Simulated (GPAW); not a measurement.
# CeAg in GPAW: convergence with k mesh

Input of the first run (k mesh 2 × 2 × 2); the others differ in this setting and in those tied to it:

run.py

```python
from ase.dft.bandgap import bandgap
from ase.io import read, write
from ase.units import GPa
from gpaw import GPAW, PW

atoms = read('CeAg.xyz')
atoms.set_initial_magnetic_moments([1.0, 0.0])

calc = GPAW(mode=PW(800),
            xc='LDA',
            kpts={'size': (2, 2, 2), 'gamma': True},
            occupations={'name': 'fermi-dirac', 'width': 0.05},
            nbands=30,
            convergence={'density': 1e-05, 'energy': 1e-05},
            maxiter=100,
            txt='gpaw.txt')
atoms.calc = calc
energy = atoms.get_potential_energy()
forces = atoms.get_forces()
stress = atoms.get_stress()
calc.write('gs.gpw')
write('result.traj', atoms)
print(f'Energy: {energy:.6f} eV')
print('Forces (eV/A):')
print(forces.round(4))
print('Stress (GPa):', (stress / GPa).round(3))
print('Moments:', calc.get_magnetic_moments().round(3))
print('Fermi level:', round(calc.get_fermi_level(), 4), 'eV')
print(f'Gap: {bandgap(calc)[0]:.4f} eV, direct: {bandgap(calc, direct=True)[0]:.4f} eV')
```

CeAg.xyz

```xyz
2
Lattice="3.7800000000 0.0000000000 0.0000000000 0.0000000000 3.7800000000 0.0000000000 0.0000000000 0.0000000000 3.7800000000" Properties=species:S:1:pos:R:3 pbc="T T T"
Ce     1.8900000000      1.8900000000      1.8900000000
Ag     0.0000000000      0.0000000000      0.0000000000
```

Potentials or basis: the program's PAW data sets (release 1.2.1) made for this functional, pw.

Command:

```console
$ OMP_NUM_THREADS=1 python run.py
```

Hardware: 1 thread of Intel(R) Xeon(R) 6975P-C (Granite Rapids), on a shared host.

Problem. The values tried are 2 × 2 × 2, 3 × 3 × 3, 4 × 4 × 4, 5 × 5 × 5, 6 × 6 × 6, 8 × 8 × 8, 9 × 9 × 9, loosest first. From which on does the energy stay within 1 meV/atom of the tightest run that finished?

Solution. From 8 × 8 × 8 on.

```csv
k mesh,"energy less the tightest run, at zero smearing (meV/atom)",pressure (GPa),largest site moment (μB),SCF cycles,CPU time (s),peak memory (GiB)
2 × 2 × 2,-302.58,-10.12,1.00,22,17,0.2
3 × 3 × 3,4.89,-7.93,0.59,36,25,0.2
4 × 4 × 4,-6.82,-7.39,0.85,24,32,0.22
5 × 5 × 5,2.47,-6.97,0.83,27,36,0.22
6 × 6 × 6,3.33,-6.93,0.79,25,63,0.25
8 × 8 × 8,0.11,-7.05,0.86,24,99,0.3
9 × 9 × 9,0.00,-7.01,0.85,26,110,0.3
```

Against the tightest run, the pressure stays within 0.1 GPa from 5 × 5 × 5 on; the largest site moment stays within 0.02 μB from 8 × 8 × 8 on. Meshes of other sizes hit other points, so gaps and Fermi surfaces needn't settle smoothly. The tightest run that finished is the yardstick and may itself not be fully converged.

Caveat, for the tightest run too: one-centre terms of the f shell are cut off; the magnetic or orbital state may not be the lowest; spin-orbit coupling is left out, which moves the levels of the heavy elements; without U or exact exchange the f levels are misplaced, which can close gaps and shift moments and volumes. The state reached can hang on the start; a lower one may exist.
